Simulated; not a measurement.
**What is wrong with this input? (Al3Cu2)**

The input below was meant for crystalline Al3Cu2, with PBEsol, plane waves and PAW.

```yaml
crystal:
  lattice:
    - [4.0919516368, 0.0, 0.0]
    - [-2.0459758184, 3.5437340685, 0.0]
    - [0.0, 0.0, 4.9927787]
  atoms:
    - { symbol: Al, position: [0.0, 0.0, 0.0] }
    - { symbol: Al, position: [0.0, 2.3625, 1.7471] }
    - { symbol: Al, position: [2.046, 1.1812, 3.2457] }
    - { symbol: Cu, position: [0.0, 2.3625, 4.1915] }
    - { symbol: Cu, position: [2.046, 1.1812, 0.8013] }
basis:
  ecutwfc: 420
kpoints:
  mp_grid: { grid: [6, 6, 4] }
hamiltonian:
  xc: pbesol
scf:
  occupations: { method: gaussian, width: 0.1 }
  max_iter: 83
output:
  forces: true
  stress: true
  eigenvalues: true
```

Command:

```bash
dft run input.yaml --threads 1 --pin off --max-ram 2560MiB --backend cpu --events-out ev --progress --plain --runs-dir out
```

The program printed (HF is the Harris–Foulkes energy, dr2 the density residual in eV):

```text
Pseudopotential: Al, paw, valence charge 3, recommended cutoff 420 eV (normal)
Pseudopotential: Cu, paw, valence charge 19, recommended cutoff 420 eV (normal)
Crystal: 5 atoms, lattice volume = 72.399 Å³
Basis set: ecut = 420 eV, 1397 PW (Γ), exchange–correlation on 60×60×72 points (8 copies of the dense FFT grid, shifted against one another)
Bands: 29, of which v1, the nominal top of the filled ones, is band 24 counted from 1 (23 counted from 0)
Symmetry: 1 space group operations
Space group: P1 (ITA 1), of the structure as read, at distance tolerance 4.2e-5 Å
k-points: 76 of 144 (time reversal used)
PAW frozen core: Al, regenerated for the run's functional, and the local potential with it (the file was generated under x = pbe(κ = 0.804, μ = 0.2195), c = pbe(β = 0.0667))
PAW frozen core: Cu, regenerated for the run's functional, and the local potential with it (the file was generated under x = pbe(κ = 0.804, μ = 0.2195), c = pbe(β = 0.0667))
Initial density: superposition of atomic densities, corrected by the library's trained network
SCF iter   1: HF=-23910.487147 eV  Δρ=5.13e0  dr2=1.16e4
SCF iter   2: HF=-15679.198136 eV  Δρ=2.74e0  dr2=3.36e3
SCF iter   3: HF=-15609.330843 eV  Δρ=1.88e0  dr2=2.03e3
SCF iter   4: HF=-14588.630479 eV  Δρ=7.74e-1  dr2=3.50e2
   ...
SCF iter  13: HF=-14466.451616 eV  Δρ=2.95e-5  dr2=7.05e-7
SCF iter  14: HF=-14466.451616 eV  Δρ=1.70e-5  dr2=1.58e-7
SCF iter  15: F=-14466.451616 eV  HF=-14466.451616 eV  Δρ=2.57e-6  dr2=3.91e-9
Error: refused after 15 iterations: one_centre_occupation = 2.47e0 (threshold 2.00e0); read on the Al atom at site 2 (counted from 0), in its partial waves of l = 2. The loop had accepted its state. The figure is how many electrons the atom's PAW partial-wave expansion lays in one spin orbital inside its sphere …
```

Problem. What is wrong, and how is it cured?

Solution. The fault is Cartesian positions typed as fractional ones. The positions, taken modulo the cell, no longer form the crystal. The cure is fractional positions.

Mended input, as a difference (which also takes the mesh and iteration limit of the reference run):

```diff
 crystal:
   atoms:
-    - { symbol: Al, position: [0.0, 2.3625, 1.7471] }
-    - { symbol: Al, position: [2.046, 1.1812, 3.2457] }
-    - { symbol: Cu, position: [0.0, 2.3625, 4.1915] }
-    - { symbol: Cu, position: [2.046, 1.1812, 0.8013] }
+    - { symbol: Al, position: [0.33333333, 0.66666667, 0.34992535] }
+    - { symbol: Al, position: [0.66666667, 0.33333333, 0.65007465] }
+    - { symbol: Cu, position: [0.33333333, 0.66666667, 0.83951213] }
+    - { symbol: Cu, position: [0.66666667, 0.33333333, 0.16048787] }
 kpoints:
-  mp_grid: { grid: [6, 6, 4] }
+  mp_grid: { grid: [12, 12, 8] }
 scf:
-  max_iter: 83
```

With the mended input the run converges and gives a pressure of 0.13 GPa, a largest force of 0.062 eV/Å.

Time of the mended run: 44 s on 1 thread of AMD EPYC (Zen 3) (shared host), peak memory 0.49 GiB.